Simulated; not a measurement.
**ZnIn2O4: properties at the relaxed cell**

This session takes ZnIn2O4 and sets out to measure the bulk modulus from energies at several volumes.

Computed with an electronic-structure code (DFT PBE, scalar-relativistic, plane waves, PAW, unless a step's input says otherwise).

## 1. The starting structure

It takes space group Fd-3m (No. 227, cubic). The conventional cell has a = 9.044 Å, b = 9.044 Å, c = 9.044 Å, α = 90.00°, β = 90.00°, γ = 90.00°. Around Zn (site symmetry -43m) lie 4 O at 2.05 Å. In (site symmetry -3m) is surrounded by 6 O at 2.21 Å. O (site symmetry 3m) is surrounded by 1 Zn at 2.05 Å and 3 In at 2.21 Å.

As a file:

```cif
data_structure
_symmetry_space_group_name_H-M 'P 1'
_symmetry_Int_Tables_number 1
_cell_length_a 6.3953
_cell_length_b 6.3953
_cell_length_c 6.3953
_cell_angle_alpha 60.000
_cell_angle_beta 60.000
_cell_angle_gamma 60.000
_cell_volume 184.96
loop_
_atom_site_label
_atom_site_type_symbol
_atom_site_fract_x
_atom_site_fract_y
_atom_site_fract_z
_atom_site_occupancy
Zn1 Zn 0.25000 0.25000 0.25000 1
Zn2 Zn 0.00000 0.00000 0.00000 1
In1 In 0.62500 0.62500 0.12500 1
In2 In 0.62500 0.12500 0.62500 1
In3 In 0.12500 0.62500 0.62500 1
In4 In 0.62500 0.62500 0.62500 1
O1 O 0.38112 0.38112 0.38112 1
O2 O 0.85664 0.38112 0.38112 1
O3 O 0.38112 0.85664 0.38112 1
O4 O 0.38112 0.38112 0.85664 1
O5 O 0.86888 0.86888 0.39336 1
O6 O 0.86888 0.39336 0.86888 1
O7 O 0.86888 0.86888 0.86888 1
O8 O 0.39336 0.86888 0.86888 1
```

It goes back to an entry of the Materials Project, which need not be the stable form.

It is the result of an earlier relaxation at this level (volume 13.21 Å³/atom; gap on the mesh: 1.19 eV).

## 2. Volume × 0.97

input.yaml reads:

```yaml
crystal:
  lattice:
    - [0.0, 4.4765002063, 4.4765002063]
    - [4.4765002063, 0.0, 4.4765002063]
    - [4.4765002063, 4.4765002063, 0.0]
  atoms:
    - { symbol: Zn, position: [0.25, 0.25, 0.25] }
    - { symbol: Zn, position: [0.0, 0.0, 0.0] }
    - { symbol: In, position: [0.625, 0.625, 0.125] }
    - { symbol: In, position: [0.625, 0.125, 0.625] }
    - { symbol: In, position: [0.125, 0.625, 0.625] }
    - { symbol: In, position: [0.625, 0.625, 0.625] }
    - { symbol: O, position: [0.3811189788, 0.3811189788, 0.3811189788] }
    - { symbol: O, position: [0.8566430636, 0.3811189788, 0.3811189788] }
    - { symbol: O, position: [0.3811189788, 0.8566430636, 0.3811189788] }
    - { symbol: O, position: [0.3811189788, 0.3811189788, 0.8566430636] }
    - { symbol: O, position: [0.8688810212, 0.8688810212, 0.3933569364] }
    - { symbol: O, position: [0.8688810212, 0.3933569364, 0.8688810212] }
    - { symbol: O, position: [0.8688810212, 0.8688810212, 0.8688810212] }
    - { symbol: O, position: [0.3933569364, 0.8688810212, 0.8688810212] }
basis:
  ecutwfc: 420
kpoints:
  mp_grid: { grid: [6, 6, 6] }
hamiltonian:
  xc: pbe
scf:
  occupations: { method: gaussian, width: 0.02 }
output:
  forces: true
  stress: true
  eigenvalues: true
  write_density: true
  write_potential: true
  elf: true
  volumetric_format: npy
relax:
  adjacent_minimum: "off"
  f_tol: 0.01
  max_steps: 30
```

Run with:

```console
> dft run input.yaml --threads 4 --pin off --max-ram 10240MiB --backend cpu --events-out ev --progress --plain --runs-dir out
```

The log of the run, cut to the lines that bear on the results:

```text
Warning: output.stress: scf.convergence.dr2_threshold = 1e-7 eV (the SCF's general default) is looser than the 1.4e-9 eV advised for a printed stress (1e-10 eV for each atom of the cell: 14). What an SCF threshold leaves in a stress goes as its square root, and in the free energy as the [...]
Warning: RAYON_NUM_THREADS=4 ignored (pool sized by the plan → 4); use --threads N
[...]
Pseudopotentials: kind: paw
Pseudopotential: Zn, paw, valence charge 12, recommended cutoff 420 eV (normal), Zn.paw
Pseudopotential: In, paw, valence charge 13, recommended cutoff 420 eV (normal), In.paw
Pseudopotential: O, paw, valence charge 6, recommended cutoff 420 eV (normal), O.paw
Functional definition: PBE
[...]
Crystal: 14 atoms, lattice volume = 179.410 Å³
Basis set: ecut = 420 eV, 3479 PW (Γ), exchange–correlation on 90×90×90 points (8 copies of the dense FFT grid, shifted against one another)
Bands: 76, of which v1, the nominal top of the filled ones, is band 62 counted from 1 (61 counted from 0)
Symmetry: 48 space group operations
Space group: Fd-3m (ITA 227), of the structure as read, at distance tolerance 5.6e-5 Å
k-points: 16 of 216
[...]
SCF iter   1: F=—  HF=-33569.933107 eV  |F-HF|=—  |Δ(HF+E_count)|=         —  Δρ=1.30e-3  dr2=2.06e-3  ethr=1.77e-3  ⟨swp⟩=6.0  Hψ=5044  notcnv=0  defer=5
[...]
relax step   1: F+E_penalty+E_count = -33569.93515056 eV  Δ(F+E_penalty+E_count) = +0.000e0 eV  max|allowed force component| = 9.799e-2 eV/Å  Δτ_max = 0.0000 Å  (6 SCF iters, dr2 threshold 2.50e-6 eV, accepted)
[...]
  atom   3  In     0.00000000    -0.00000000     0.00000000
  atom   4  In     0.00000000     0.00000000    -0.00000000
  atom   5  In     0.00000000    -0.00000000    -0.00000000
  atom   6  In     0.00000000     0.00000000     0.00000000
  atom   7  O     -0.00005968    -0.00005968    -0.00005968
  atom   8  O     -0.00005968     0.00005968     0.00005968
[...]
--- Stress (GPa, compression-positive) ---
        4.351688       0.000000      -0.000000
        0.000000       4.351688      -0.000000
        0.000000       0.000000       4.351688
  P = ⅓ Tr σ = 4.3517 GPa (43.517 kbar)
--- Band table (eV; the first three rows and the last of 16) ---
[...]
--- Relaxed structure (3 steps of the walk, 3 accepted, 0 SCFs on fresh bases) ---
  F+E_penalty+E_count = -33569.94099452 eV   max|allowed force component| = 5.968e-5 eV/Å
  atoms:
    - { symbol: Zn, position: [0.25, 0.25, 0.25] }
    - { symbol: Zn, position: [-6.919960572002666e-21, -2.0759881716007595e-20, 3.4599802860012765e-20] }
    - { symbol: In, position: [0.625, 0.625, 0.125] }
    - { symbol: In, position: [0.625, 0.125, 0.625] }
    - { symbol: In, position: [0.125, 0.625, 0.625] }
    - { symbol: In, position: [0.625, 0.625, 0.625] }
    - { symbol: O, position: [0.38056453391839734, 0.38056453391839734, 0.38056453391839734] }
    - { symbol: O, position: [0.858306398244808, 0.38056453391839734, 0.3805645339183973] }
    - { symbol: O, position: [0.38056453391839734, 0.858306398244808, 0.3805645339183973] }
    - { symbol: O, position: [0.38056453391839734, 0.38056453391839734, 0.858306398244808] }
    - { symbol: O, position: [0.8694354660816027, 0.8694354660816027, 0.3916936017551921] }
    - { symbol: O, position: [0.8694354660816027, 0.3916936017551921, 0.8694354660816026] }
    - { symbol: O, position: [0.8694354660816027, 0.8694354660816027, 0.8694354660816027] }
    - { symbol: O, position: [0.3916936017551921, 0.8694354660816027, 0.8694354660816026] }
```

It took 38 s on 4 threads of AMD EPYC (Zen 3), shared host; peak memory 0.78 GiB.

Step by step:

```csv
step,E - E(step 1) (eV/cell),largest force component (eV/Å)
1,0.0000,0.0980
2,-0.0053,0.0309
3,-0.0058,0.0001
```

Step 1 is the start.

Density in a lattice plane of the grid's cell (edges 6.33 and 6.33 Å, at 0.381 of the third edge), which holds O.

Ten even steps from '0' (0.04 e/Å³) to '9' (7.28 e/Å³):
```
000000123310000000135420
000000147852000000148952
100000027984100000026984
100000013664100000002453
100000000122100000000111
000000000000000000000000
000000000000000000000000
000000000000000000000000
000000000000000000000000
000000111100000000111000
000000135521000000255410
000000138973000000269951
000000025885100000137973
100000001343100000012442
000011000011100000000111
000011100000000000000000
000001100000000000000000
000000000000000000000000
000000000000000000000000
000000011000000000111000
```
Columns run along the first of these edges and rows up along the second, over one cell in 24 and 20 even steps from the bottom left corner. Atoms in the plane (fractional): O at (0.38, 0.38), O at (0.86, 0.38), O at (0.38, 0.86), O at (0.87, 0.87).

ELF in the same plane.

Values, 12 rows by 12 columns:
```
0.59 0.07 0.26 0.80 0.69 0.78 0.57 0.07 0.28 0.81 0.61 0.77
0.81 0.22 0.10 0.63 0.71 0.50 0.81 0.23 0.10 0.61 0.75 0.61
0.77 0.28 0.10 0.14 0.64 0.79 0.77 0.31 0.10 0.12 0.61 0.81
0.36 0.13 0.09 0.10 0.12 0.29 0.35 0.17 0.10 0.10 0.10 0.28
0.03 0.04 0.13 0.30 0.26 0.11 0.10 0.09 0.17 0.31 0.23 0.07
0.08 0.03 0.33 0.77 0.81 0.58 0.13 0.10 0.35 0.77 0.81 0.57
0.48 0.08 0.21 0.79 0.60 0.67 0.58 0.11 0.29 0.79 0.50 0.78
0.73 0.13 0.13 0.36 0.78 0.60 0.81 0.26 0.12 0.64 0.71 0.69
0.67 0.15 0.13 0.14 0.36 0.79 0.77 0.30 0.10 0.14 0.63 0.80
0.28 0.11 0.15 0.13 0.13 0.21 0.33 0.13 0.09 0.10 0.10 0.26
0.03 0.05 0.11 0.15 0.13 0.08 0.03 0.04 0.13 0.28 0.22 0.07
0.10 0.03 0.28 0.67 0.73 0.48 0.08 0.03 0.36 0.77 0.81 0.59
```
Columns run along the first of these edges and rows up along the second, over one cell in 12 and 12 even steps from the bottom left corner. Atoms in the plane (fractional): O at (0.38, 0.38), O at (0.86, 0.38), O at (0.38, 0.86), O at (0.87, 0.87).

Both are smooth fields of the valence electrons: close to the nuclei they are not physical.

Maxima of ELF outside the ion cores: 0.83 in the shell around O, 0.6 Å from O.

## 3. The cell scaled to 1.03 of its volume

input.yaml, as its differences from that of step 2:

```diff
@@ -2,5 +2,5 @@
   lattice:
-    - [0.0, 4.4765002063, 4.4765002063]
-    - [4.4765002063, 0.0, 4.4765002063]
-    - [4.4765002063, 4.4765002063, 0.0]
+    - [0.0, 4.5669589256, 4.5669589256]
+    - [4.5669589256, 0.0, 4.5669589256]
+    - [4.5669589256, 4.5669589256, 0.0]
   atoms:
@@ -32,6 +32,2 @@
   eigenvalues: true
-  write_density: true
-  write_potential: true
-  elf: true
-  volumetric_format: npy
 relax:
```

Run with:

```console
> dft run input.yaml --threads 4 --pin off --max-ram 10240MiB --backend cpu --events-out ev --progress --plain --runs-dir out
```

The log of the run, cut to the lines that bear on the results:

```text
Warning: output.stress: scf.convergence.dr2_threshold = 1e-7 eV (the SCF's general default) is looser than the 1.4e-9 eV advised for a printed stress (1e-10 eV for each atom of the cell: 14). What an SCF threshold leaves in a stress goes as its square root, and in the free energy as the [...]
Warning: RAYON_NUM_THREADS=4 ignored (pool sized by the plan → 4); use --threads N
[...]
[... 5 set-up lines as earlier in the session ...]
[...]
Crystal: 14 atoms, lattice volume = 190.507 Å³
Basis set: ecut = 420 eV, 3719 PW (Γ), exchange–correlation on 90×90×90 points (8 copies of the dense FFT grid, shifted against one another)
Bands: 76, of which v1, the nominal top of the filled ones, is band 62 counted from 1 (61 counted from 0)
[... 1 set-up line as earlier in the session ...]
[...]
    - { symbol: Zn, position: [-1.0683060337670502e-19, 6.274178293552512e-20, 3.561020112556834e-20] }
    - { symbol: In, position: [0.6249999999999999, 0.6249999999999999, 0.12499999999999989] }
    - { symbol: In, position: [0.6249999999999999, 0.12499999999999989, 0.6249999999999999] }
    - { symbol: In, position: [0.12499999999999989, 0.6249999999999999, 0.6249999999999999] }
    - { symbol: In, position: [0.6249999999999999, 0.6249999999999999, 0.6249999999999999] }
    - { symbol: O, position: [0.38166577799741963, 0.38166577799741963, 0.38166577799741963] }
    - { symbol: O, position: [0.8550026660077411, 0.38166577799741963, 0.38166577799741963] }
    - { symbol: O, position: [0.38166577799741963, 0.8550026660077411, 0.38166577799741963] }
    - { symbol: O, position: [0.38166577799741963, 0.38166577799741963, 0.8550026660077411] }
    - { symbol: O, position: [0.8683342220025803, 0.8683342220025803, 0.394997333992259] }
    - { symbol: O, position: [0.8683342220025803, 0.394997333992259, 0.8683342220025804] }
    - { symbol: O, position: [0.8683342220025803, 0.8683342220025803, 0.8683342220025803] }
    - { symbol: O, position: [0.394997333992259, 0.8683342220025803, 0.8683342220025804] }
```

Wall time 36 s (4 threads of AMD EPYC (Zen 3), shared host); peak memory 0.8 GiB.

Relaxation path:

| step | energy from step 1 (eV/cell) | largest force component (eV/Å) |
| --- | --- | --- |
| 1 | 0.0000 | 0.0820 |
| 2 | -0.0044 | 0.0258 |
| 3 | -0.0049 | 0.0001 |

Step 1 is the start.

## 4. Volume × 0.94

input.yaml reads:

```yaml
crystal:
  lattice:
    - [0.0, 4.4298666046, 4.4298666046]
    - [4.4298666046, 0.0, 4.4298666046]
    - [4.4298666046, 4.4298666046, 0.0]
  atoms:
    - { symbol: Zn, position: [0.25, 0.25, 0.25] }
    - { symbol: Zn, position: [0.0, 0.0, 0.0] }
    - { symbol: In, position: [0.625, 0.625, 0.125] }
    - { symbol: In, position: [0.625, 0.125, 0.625] }
    - { symbol: In, position: [0.125, 0.625, 0.625] }
    - { symbol: In, position: [0.625, 0.625, 0.625] }
    - { symbol: O, position: [0.3805645339, 0.3805645339, 0.3805645339] }
    - { symbol: O, position: [0.8583063982, 0.3805645339, 0.3805645339] }
    - { symbol: O, position: [0.3805645339, 0.8583063982, 0.3805645339] }
    - { symbol: O, position: [0.3805645339, 0.3805645339, 0.8583063982] }
    - { symbol: O, position: [0.8694354661, 0.8694354661, 0.3916936018] }
    - { symbol: O, position: [0.8694354661, 0.3916936018, 0.8694354661] }
    - { symbol: O, position: [0.8694354661, 0.8694354661, 0.8694354661] }
    - { symbol: O, position: [0.3916936018, 0.8694354661, 0.8694354661] }
basis:
  ecutwfc: 420
kpoints:
  mp_grid: { grid: [6, 6, 6] }
hamiltonian:
  xc: pbe
scf:
  occupations: { method: gaussian, width: 0.02 }
output:
  forces: true
  stress: true
  eigenvalues: true
relax:
  adjacent_minimum: "off"
  f_tol: 0.01
  max_steps: 30
```

Run with:

```console
> dft run input.yaml --threads 4 --pin off --max-ram 10240MiB --backend cpu --events-out ev --progress --plain --runs-dir out
```

The log of the run, cut to the lines that bear on the results:

```text
Warning: output.stress: scf.convergence.dr2_threshold = 1e-7 eV (the SCF's general default) is looser than the 1.4e-9 eV advised for a printed stress (1e-10 eV for each atom of the cell: 14). What an SCF threshold leaves in a stress goes as its square root, and in the free energy as the [...]
Warning: RAYON_NUM_THREADS=4 ignored (pool sized by the plan → 4); use --threads N
[...]
[... 5 set-up lines as earlier in the session ...]
[...]
Crystal: 14 atoms, lattice volume = 173.861 Å³
Basis set: ecut = 420 eV, 3479 PW (Γ), exchange–correlation on 90×90×90 points (8 copies of the dense FFT grid, shifted against one another)
Bands: 76, of which v1, the nominal top of the filled ones, is band 62 counted from 1 (61 counted from 0)
[... 1 set-up line as earlier in the session ...]
[...]
  atoms:
    - { symbol: Zn, position: [0.25, 0.25, 0.25] }
    - { symbol: Zn, position: [4.37050475966794e-20, 1.2237413327070112e-20, -2.6223028558007625e-20] }
    - { symbol: In, position: [0.6250000000000001, 0.6250000000000001, 0.125] }
    - { symbol: In, position: [0.6250000000000001, 0.125, 0.6250000000000002] }
    - { symbol: In, position: [0.125, 0.6250000000000001, 0.6250000000000002] }
    - { symbol: In, position: [0.6250000000000001, 0.6250000000000001, 0.6250000000000001] }
    - { symbol: O, position: [0.3800366660844378, 0.3800366660844378, 0.3800366660844378] }
    - { symbol: O, position: [0.8598900017466864, 0.3800366660844378, 0.38003666608443787] }
    - { symbol: O, position: [0.3800366660844378, 0.8598900017466866, 0.38003666608443776] }
    - { symbol: O, position: [0.3800366660844378, 0.3800366660844378, 0.8598900017466866] }
    - { symbol: O, position: [0.8699633339155624, 0.8699633339155624, 0.3901099982533134] }
    - { symbol: O, position: [0.8699633339155624, 0.3901099982533134, 0.8699633339155624] }
    - { symbol: O, position: [0.8699633339155624, 0.8699633339155624, 0.8699633339155624] }
    - { symbol: O, position: [0.3901099982533134, 0.8699633339155624, 0.8699633339155624] }
```

Wall time 36 s (4 threads of AMD EPYC (Zen 3), shared host); peak memory 0.77 GiB.

Relaxation path:

```
step  E - E(step 1) (eV/cell)  largest force component (eV/Å)
   1                   0.0000                          0.1017
   2                  -0.0051                          0.0328
   3                  -0.0057                          0.0000
```

Step 1 is the start.

## 5. Point at V/V0 = 1.06

input.yaml reads:

```yaml
crystal:
  lattice:
    - [0.0, 4.6108746862, 4.6108746862]
    - [4.6108746862, 0.0, 4.6108746862]
    - [4.6108746862, 4.6108746862, 0.0]
  atoms:
    - { symbol: Zn, position: [0.25, 0.25, 0.25] }
    - { symbol: Zn, position: [0.0, 0.0, 0.0] }
    - { symbol: In, position: [0.625, 0.625, 0.125] }
    - { symbol: In, position: [0.625, 0.125, 0.625] }
    - { symbol: In, position: [0.125, 0.625, 0.625] }
    - { symbol: In, position: [0.625, 0.625, 0.625] }
    - { symbol: O, position: [0.381665778, 0.381665778, 0.381665778] }
    - { symbol: O, position: [0.855002666, 0.381665778, 0.381665778] }
    - { symbol: O, position: [0.381665778, 0.855002666, 0.381665778] }
    - { symbol: O, position: [0.381665778, 0.381665778, 0.855002666] }
    - { symbol: O, position: [0.868334222, 0.868334222, 0.394997334] }
    - { symbol: O, position: [0.868334222, 0.394997334, 0.868334222] }
    - { symbol: O, position: [0.868334222, 0.868334222, 0.868334222] }
    - { symbol: O, position: [0.394997334, 0.868334222, 0.868334222] }
basis:
  ecutwfc: 420
kpoints:
  mp_grid: { grid: [6, 6, 6] }
hamiltonian:
  xc: pbe
scf:
  occupations: { method: gaussian, width: 0.02 }
output:
  forces: true
  stress: true
  eigenvalues: true
relax:
  adjacent_minimum: "off"
  f_tol: 0.01
  max_steps: 30
```

Run with:

```console
> dft run input.yaml --threads 4 --pin off --max-ram 10240MiB --backend cpu --events-out ev --progress --plain --runs-dir out
```

The log of the run, cut to the lines that bear on the results:

```text
[...]
relax step   3: F+E_penalty+E_count = -33569.76216230 eV  Δ(F+E_penalty+E_count) = -4.624e-4 eV  max|allowed force component| = 1.092e-4 eV/Å  Δτ_max = 0.0028 Å  (4 SCF iters, accepted)
SCF converged after 4 iterations
Free energy (F): -33569.762162 eV
[...]
E sigma→0 (E₀):  -33569.762162 eV
Fermi energy:    7.131781 eV
[...]
--- Forces (eV/Å), atoms counted from 1 ---
  atom   1  Zn     0.00000000    -0.00000000    -0.00000000
  atom   2  Zn     0.00000000     0.00000000    -0.00000000
  atom   3  In     0.00000000    -0.00000000    -0.00000000
  atom   4  In     0.00000000    -0.00000000    -0.00000000
  atom   5  In     0.00000000    -0.00000000     0.00000000
  atom   6  In     0.00000000    -0.00000000     0.00000000
  atom   7  O     -0.00010918    -0.00010918    -0.00010918
  atom   8  O     -0.00010918     0.00010918     0.00010918
[...]
    - { symbol: Zn, position: [-8.397865653579187e-21, 8.3978656535792e-21, -1.6795731307157913e-21] }
    - { symbol: In, position: [0.625, 0.625, 0.125] }
    - { symbol: In, position: [0.625, 0.125, 0.625] }
    - { symbol: In, position: [0.125, 0.625, 0.625] }
    - { symbol: In, position: [0.625, 0.625, 0.625] }
    - { symbol: O, position: [0.3822389035695998, 0.3822389035695998, 0.3822389035695998] }
    - { symbol: O, position: [0.8532832892912007, 0.3822389035695998, 0.3822389035695998] }
    - { symbol: O, position: [0.3822389035695998, 0.8532832892912007, 0.3822389035695998] }
    - { symbol: O, position: [0.3822389035695998, 0.3822389035695998, 0.8532832892912007] }
    - { symbol: O, position: [0.8677610964304002, 0.8677610964304002, 0.3967167107087993] }
    - { symbol: O, position: [0.8677610964304002, 0.3967167107087993, 0.8677610964304002] }
    - { symbol: O, position: [0.8677610964304002, 0.8677610964304002, 0.8677610964304002] }
    - { symbol: O, position: [0.3967167107087993, 0.8677610964304002, 0.8677610964304002] }
```

Run time: 36 s. Hardware: 4 threads of AMD EPYC (Zen 3), shared host; peak memory 0.81 GiB.

(Part 1 of 2 ends here.)
